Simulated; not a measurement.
TlCl:

```
Tl Cl
1.0
     3.83400    0.00000    0.00000
     0.00000    3.83400    0.00000
     0.00000    0.00000    3.83400
Tl Cl
1 1
Direct
  0.00000 0.00000 0.00000
  0.50000 0.50000 0.50000
```

| Item | Value |
| --- | --- |
| Program | unnamed code |
| Task | relaxation of cell and atoms |
| Functional | LDA |
| Potentials or basis | all-electron LAPW, scalar-relativistic |
| Basis error allowed | 0.001 eV/atom |
| k mesh | 7 × 7 × 7 |
| Occupations | fermi-dirac, width 0.05 eV |
| Spin | no spin polarisation |

At the start: volume 28.18 Å³/atom.

Problem. Where does the relaxation end?

Solution. Over 5 steps the energy falls by 32.9 meV/atom and the volume is 25.20 Å³/atom (-10.6 %); space group Pm-3m (No. 221, to 0.05 Å).

The path:
| step | energy change (eV) | largest force (eV/Å) | volume (Å³) |
| --- | --- | --- | --- |
| 1 | 0.0000 | 0.0000 | 56.36 |
| 2 | -0.0585 | 0.0000 | 52.24 |
| 3 | -0.0652 | 0.0000 | 49.92 |
| 4 | -0.0657 | 0.0000 | 50.40 |
| 5 | -0.0657 | 0.0000 | 50.40 |

Final structure:
```yaml
crystal:
  lattice:
    - [3.69371, 0.00000, 0.00000]
    - [0.00000, 3.69371, 0.00000]
    - [0.00000, 0.00000, 3.69371]
  atoms:
    - { symbol: Tl, position: [0.00000, 0.00000, 0.00000] }
    - { symbol: Cl, position: [0.50000, 0.50000, 0.50000] }
```

Caveat: the volume moved by -11 % from the deposited cell, more than functionals usually miss.

The LDA cell relaxation behind this (2 atoms in its input) took 38 s (wall time) on one thread of Intel Xeon at 2.5 GHz (Skylake/Cascade Lake), with a peak memory of 0.29 GiB. The command was `dft run input.yaml --threads 1 --pin off --max-ram 3072MiB --backend cpu --events-out ev --progress --plain --runs-dir out`. The host was shared, and the program was a development build.
